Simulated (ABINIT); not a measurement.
Runs of ABINIT 10.8.3 (patched build) on HfTe2. Symmetry: P-3m1, No. 164, trigonal system. The conventional cell has a = 3.992 Å, b = 3.992 Å, c = 7.032 Å, α = 90.00°, β = 90.00°, γ = 120.00°. Hf (site symmetry -3m) is surrounded by 6 Te at 2.89 Å. Te (site symmetry 3m) is surrounded by 3 Hf at 2.89 Å. The cell is a database's computed one.

```tsv
task	level	potentials or basis	cell	k mesh	cutoff (eV)	cell freedom (optcell)	optimiser (ionmov)	cutoff smearing ecutsm (Ha)	force stop (Ha/bohr)	fine-grid cutoff	gap on the mesh (eV)	pressure (GPa)	largest force (eV/Å)
relaxation of cell and atoms	PBEsol	JTH PAW PBE v2.0	relaxed	6 × 6 × 3	517	2	2	0.5	2e-05	1034.03 eV	none	0.0	-
single point	PBE	SPMS NC PBE v1.0	as given	6 × 6 × 3	735	-	-	-	-	-	none	0.7	0.24
optical spectrum	PBE	SPMS NC PBE v1.0	as given	8 × 8 × 4, shifted	735	-	-	-	-	-	-	0.7	(a)
single point	LDA-Teter	PseudoDojo NC SR LDA v0.4.1 standard	as given	6 × 6 × 3	925	-	-	-	-	-	none	-4.4	0.26
```

Alike in all rows: no spin polarisation; smearing fermi-dirac 0.05 eV.

**Question.** Fill in the values left out.

**Answer.** (a) 0.22.

Caveats: this functional lacks dispersion, which binds the layers, so the pressure and a relaxed spacing across them are unreliable (some runs); the cutoff is short for stress, so the pressure is rough (some runs); the PAW data sets were made with another functional, which shifts forces and pressure a little (some runs); the intraband (Drude) term is left out (some runs); spectra need much finer meshes, so this one isn't converged (some runs); independent-particle spectra lack excitons (some runs).

A k mesh can miss the band edges, and the runs leave out spin-orbit coupling on Hf, Te.

A gap of «none» marks a metal or a gap under the smearing width.

The runs don't all hold the same shells in valence.

Timing: 4 timed runs behind this (inputs of 3 atoms) needed 81 s to 9 min of wall time each, on one thread of Intel Xeon 6975P-C (Granite Rapids) or Intel Xeon at 2.7 GHz. Among them: LDA-Teter single point, 81 s; PBE single point, 1.7 min; PBEsol cell relaxation, 9 min. Launch command of the longest: `abinit run.abi > log 2>&1`. This isn't a like-for-like benchmark. The hosts were shared with other jobs.
